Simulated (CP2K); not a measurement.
Runs of CP2K 2026.2 on LaMg. It takes space group Pm-3m (No. 221, cubic). Conventional cell: a = 3.965 Å, b = 3.965 Å, c = 3.965 Å, α = 90.00°, β = 90.00°, γ = 90.00°. Around La (site symmetry m-3m) lie 8 Mg at 3.43 Å. Mg (site symmetry m-3m) has 8 La at 3.43 Å as nearest neighbours. 

```csv
level,gap on the mesh (eV),pressure (GPa)
HLE16,none,-6.5
TASK,none,5.6
PBE,none,1.2
LDA,none,(b)
WC,none,-0.3
RPBE,none,(a)
PBEsol,none,-0.3
```

Alike in all rows: task atomic charges; potentials or basis GTH_POTENTIALS La GTH-PBE-q11; POTENTIAL_UZH Mg GTH-PBE-q10; TZVP-MOLOPT-SR-GTH, TZVP-MOLOPT-PBE-GTH basis; no spin polarisation; cell as given; k mesh 7 × 7 × 7; smearing fermi-dirac 0.05 eV.

**Question.** Fill in the values left out.

**Answer.** (a) 2.4; (b) -1.6.

Caveats: the basis of atomic orbitals isn't converged, which shifts pressures, moduli and gaps; the potentials were made for another functional, which shifts forces and pressure (some runs); the potentials were made for a functional far from this one (some runs).

A k mesh can miss the band edges, and the runs leave out spin-orbit coupling on La.

A gap of «none» marks a metal or a gap under the smearing width.

Cost: 7 timed runs behind this (inputs of 2 atoms) took 34 s to 1.9 min of wall time each (median 37 s), on one thread of AMD EPYC 9R45 (Zen 5). Launch command: `OMP_NUM_THREADS=1 cp2k.psmp -i lamg_charges.inp -o lamg_charges.out`. The hosts were shared, so the times are rough.
